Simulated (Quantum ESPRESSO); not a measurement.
# AlP under changes of volume

One of the cells (20.494 Å³/atom); the others are scaled copies at fixed shape and fractional positions:

```xyz
4
Lattice="3.8635 0.0000 0.0000 -1.9317 3.3459 0.0000 0.0000 0.0000 6.3414" Properties=species:S:1:pos:R:3 pbc="T T T"
P     1.9317    1.1153    5.5483
P     0.0000    2.2306    2.3776
Al    1.9317    1.1153    3.1712
Al    0.0000    2.2306    0.0004
```

Measurements of this composition are mostly on another form, of space group No. 216.

- Program: Quantum ESPRESSO 7.5
- Functional: LDA
- Potentials or basis: GBRV 1.5 LDA
- Cutoff: 612 eV
- Density cutoff: 4898 eV
- k mesh: 8 × 8 × 4
- Occupations: fermi-dirac, width 0.05 eV
- Spin: no spin polarisation

| volume (Å³/atom) | energy over the lowest point (meV/atom) | pressure (GPa) | gap on the mesh (eV) |
| --- | --- | --- | --- |
| 19.264 | 9.03 | 3.9 | 1.73 |
| 19.674 | 1.93 | 1.7 | 1.75 |
| 20.084 | 0.00 | -0.2 | 1.77 |
| 20.494 | 2.71 | -1.9 | 1.79 |
| 20.903 | ? | ? | ? |
| 21.313 | 20.33 | -4.9 | 1.82 |
| 21.723 | 34.43 | -6.1 | 1.84 |

Task: What does the run at 20.903 Å³/atom give?

Result: Energy over the lowest point 9.64 meV/atom; pressure -3.5 GPa; gap on the mesh 1.81 eV.

Worked out: A Birch-Murnaghan fit of order 3 (a polynomial in V^(-2/3)) to the other rows has its minimum at 20.04 Å³/atom with B0 = V·E''(V) = 90 GPa and B' = 4.1 at fixed shape and positions, which overstates the stiffness. It gives 9.62 meV/atom at 20.903 Å³/atom, against the run's 9.64, and -dE/dV = -3.5 GPa, against -3.5. A straight line through the other rows of the gap, of slope 0.901 eV per unit of ln V, gives 1.80 eV, against the run's 1.81.

Energies are extrapolated to zero smearing.

A mesh can miss the band edges.

Time and hardware: 7 timed runs behind this (LDA single point; inputs of 4 atoms) took 13 to 15 s of wall time each (median 13 s), on 2 MPI ranks of Arm Neoverse V1. Launch command: `OMP_NUM_THREADS=1 mpirun -n 2 pw.x -nk 2 -in pw.in > pw.out`. The hosts were shared, so the times are rough.
